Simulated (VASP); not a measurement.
# Settings for MgTe: band structure

MgTe, P6_3mc (no. 186), 4 atoms in the cell. PBEsol, spin-orbit coupling; PAW potentials Te, Mg (PBE set). VASP 6.6.1.

Wanted: band energies at the path's corners within 0.02 eV; gap on the path within 0.01 eV.

What the run is for: bands; Route: KPOINTS_OPT.

Caution: the series after EDIFF ran at its loose choice, so their scatter is partly unfinished convergence.

Band energies at the path's corners: the four highest filled and four next bands alone, counted from the valence top.

POSCAR:
```
MgTe
1.0
    4.5200000000      0.0000000000      0.0000000000
   -2.2600000000      3.9144348251      0.0000000000
    0.0000000000      0.0000000000      7.3300000000
Te Mg
2 2
Direct
    0.6666666667      0.3333333333      0.8850000000
    0.3333333333      0.6666666667      0.3850000000
    0.6666666667      0.3333333333      0.5000000000
    0.3333333333      0.6666666667      0.0000000000
```

The series start from Plane-wave cutoff (eV): 230; k-point mesh: 5 × 5 × 3; k points a path segment: 12; Electronic threshold (eV): 1e-6; Precision mode (PREC): Accurate; Bands in all (NBANDS): 44. Each series keeps the choices made before it, and each single choice may use up half of a tolerance.

## Plane-wave cutoff (eV)

| Plane-wave cutoff (eV) | Band energies at the path's corners, largest deviation (eV) | Gap on the path (eV) |
|---|---|---|
| 160 | 0.004 | 2.206 |
| 200 | 0.001 | 2.209 |
| 230 | 0.001 | 2.210 |
| 260 | 0.000 | 2.210 |
| 320 | 0.000 | 2.210 |
| 400 | 0.000 | 2.210 |
| 500 (reference) | 0.000 | 2.210 |

Chosen: 160, the loosest value from which every tighter one stays within half of the tolerance.

## k-point mesh

| k-point mesh | Band energies at the path's corners, largest deviation (eV) | Gap on the path (eV) | Time (s) |
|---|---|---|---|
| 2 × 2 × 1 | 0.063 | 2.175 | 53 |
| 3 × 3 × 2 | 0.020 | 2.197 | 67 |
| 4 × 4 × 2 | 0.006 | 2.204 | 69 |
| 5 × 5 × 3 | 0.002 | 2.206 | 80 |
| 6 × 6 × 3 | 0.001 | 2.207 | 85 |
| 7 × 7 × 4 | 0.000 | 2.207 | 91 |
| 9 × 9 × 5 (reference) | 0.000 | 2.207 | 107 |

Chosen: 4 × 4 × 2.

## k points a path segment

| k points a path segment | Band energies at the path's corners, largest deviation (eV) | Gap on the path (eV) | Time (s) |
|---|---|---|---|
| 5 | 0.000 | 2.204 | 40 |
| 8 | 0.000 | 2.204 | 53 |
| 12 | 0.000 | 2.204 | 69 |
| 20 | 0.000 | 2.204 | 103 |
| 32 (reference) | 0.000 | 2.204 | 156 |

Chosen: 5.

## Electronic threshold (eV)

| Electronic threshold (eV) | Band energies at the path's corners, largest deviation (eV) | Gap on the path (eV) |
|---|---|---|
| 0.001 | 0.006 | 2.201 |
| 0.0001 | 0.001 | 2.204 |
| 1e-5 | 0.000 | 2.204 |
| 1e-6 | 0.000 | 2.204 |
| 1e-7 (reference) | 0.000 | 2.204 |

Chosen: 0.001.

## Precision mode (PREC)

| Precision mode (PREC) | Band energies at the path's corners, largest deviation (eV) | Gap on the path (eV) | Time (s) |
|---|---|---|---|
| SingleN | 0.068 | 2.240 | 19 |
| Normal | 0.000 | 2.201 | 15 |
| Accurate (reference) | 0.000 | 2.201 | 26 |

Chosen: Normal.

## Bands in all (NBANDS)

| Bands in all (NBANDS) | Band energies at the path's corners, largest deviation (eV) | Gap on the path (eV) | Time (s) |
|---|---|---|---|
| 20 | 0.059 | 2.204 | 9.1 |
| 22 | 0.010 | 2.204 | 11 |
| 24 | 0.004 | 2.203 | 10 |
| 28 | 0.003 | 2.203 | 13 |
| 44 | 0.000 | 2.201 | 15 |
| 64 (reference) | 0.000 | 2.201 | 21 |

Chosen: 24.

All of these runs have EDIFF = 0.001, as chosen above, so part of the differences may be unfinished self-consistency or another electronic state.

## All choices together

| Input | Band energies at the path's corners, largest deviation (eV) | Gap on the path (eV) | Time (s) |
|---|---|---|---|
| the program's defaults (naive) | 0.011 | 2.204 | 34 |
| chosen settings | 0.008 | 2.203 | 10 |
| reference settings throughout | 0.000 | 2.211 | 2195 |

The tolerance is met.

## The input

INCAR:
```
SYSTEM = MgTe
GGA      = PS             ! functional
LSORBIT  = .TRUE.         ! spin-orbit coupling
MAGMOM   = 0 0 0 0 0 0 0 0 0 0 0 0 ! initial moments
LORBIT   = 11             ! projections on sites
ISMEAR   = 0              ! smearing method
SIGMA    = 0.03           ! smearing width, eV
LWAVE    = .FALSE.        ! write WAVECAR
LCHARG   = .FALSE.        ! write CHGCAR
NBANDS   = 24             ! bands
PREC     = Normal         ! precision mode
LASPH    = .TRUE.         ! aspherical terms in the spheres
LREAL    = .FALSE.        ! projectors in reciprocal space
ALGO     = Normal         ! electronic algorithm
EDIFF    = 0.001          ! SCF threshold, eV
NELM     = 200            ! most SCF steps
GGA_COMPAT= .FALSE.      
ENCUT    = 160            ! plane-wave cutoff, eV
EFERMI   = MIDGAP        
```

KPOINTS:
```
Automatic mesh
0
Gamma
  4 4 2
  0 0 0
```

KPOINTS_OPT:
```
path GMKGALHA,LM,KH
5
line-mode
reciprocal
 0.0000000000  0.0000000000  0.0000000000  G
 0.5000000000  0.0000000000  0.0000000000  M

 0.5000000000  0.0000000000  0.0000000000  M
 0.3333333333  0.3333333333  0.0000000000  K

 0.3333333333  0.3333333333  0.0000000000  K
 0.0000000000  0.0000000000  0.0000000000  G

 0.0000000000  0.0000000000  0.0000000000  G
 0.0000000000  0.0000000000  0.5000000000  A

 0.0000000000  0.0000000000  0.5000000000  A
 0.5000000000  0.0000000000  0.5000000000  L

 0.5000000000  0.0000000000  0.5000000000  L
 0.3333333333  0.3333333333  0.5000000000  H

 0.3333333333  0.3333333333  0.5000000000  H
 0.0000000000  0.0000000000  0.5000000000  A

 0.5000000000  0.0000000000  0.5000000000  L
 0.5000000000  0.0000000000  0.0000000000  M

 0.3333333333  0.3333333333  0.0000000000  K
 0.3333333333  0.3333333333  0.5000000000  H
```

Commands:
```
cat potpaw_PBE.64/Te/POTCAR potpaw_PBE.64/Mg/POTCAR > POTCAR
mpirun -np 1 vasp_ncl > vasp.out
```

The naive input happens to agree within the tolerance here, in 34 s.

Limits: PBEsol gaps are mostly well below measured ones; 5 points a segment give these numbers, but are too few to draw the bands.

The chosen input took VASP 6.6.1 10 s on 1 core (Intel Xeon 6975P-C (Granite Rapids)), a shared host.

## An input that fails: cutoff far too low

It runs to its end, but against the unchanged starting input it is off by 0.049 eV in the band energies at the path's corners, 0.031 eV in the gap on the path.

Changes against the starting input:
```
- NELM = 200
- ENCUT = 230
+ NELM = 72
+ ENCUT = 90
```
